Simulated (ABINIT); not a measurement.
**BaO: band structure with PBEsol**

The system is BaO.

```
Ba O
1.0
     0.00000    2.75000    2.75000
     2.75000    0.00000    2.75000
     2.75000    2.75000    0.00000
Ba O
1 1
Direct
  0.00000 0.00000 0.00000
  0.50000 0.50000 0.50000
```

```yaml
Program: ABINIT 10.8.3 (patched build)
Task: band structure
Functional: PBEsol
Potentials_or_basis: JTH PAW PBE v2.0
Cutoff: 626 eV
k_mesh: 8 × 8 × 8
Occupations: fermi-dirac, width 0.05 eV
Spin: no spin polarisation
Fine-grid_cutoff: 1224.51 eV
```

```yaml
Pressure: 1.0 GPa
Band_gap_on_the_k_mesh: 1.81 eV, direct
Band_gap_along_the_path: 1.81 eV, direct
Valence_electrons_inside_the_program's_atomic_spheres: Ba 6.53; O 4.49
```

Levels at the corners of the path, in eV from the valence-band top:
```csv
point,band 5,band 6,band 7,band 8,band 9,band 10,band 11,band 12
Γ,-10.28,-0.42,-0.42,-0.42,3.47,4.64,4.64,4.64
X,-10.91,-0.20,-0.20,0.00,1.81,6.03,9.01,9.30
W,-10.35,-1.44,-0.23,-0.23,4.52,4.52,6.92,9.92
K,-10.74,-1.01,-0.81,-0.16,3.30,6.53,7.08,8.72
Γ,-10.28,-0.42,-0.42,-0.42,3.47,4.64,4.64,4.64
L,-10.41,-2.13,-1.59,-1.59,4.89,7.22,7.22,8.07
U,-10.74,-1.01,-0.81,-0.16,3.30,6.53,7.08,8.72
W,-10.35,-1.44,-0.23,-0.23,4.52,4.52,6.92,9.92
L,-10.41,-2.13,-1.59,-1.59,4.89,7.22,7.22,8.07
K,-10.74,-1.01,-0.81,-0.16,3.30,6.53,7.08,8.72
```

Run time: 64 s on 1 thread of Arm Neoverse V1, on a shared host, peak memory 0.16 GiB.

Caveat: this set's barium file shifts pressures by 1.5 GPa and gaps by 0.1 eV against other sets; the PAW data sets were made with another functional, which shifts forces and pressure a little; spin-orbit coupling is left out, which moves the levels of the heavy elements.
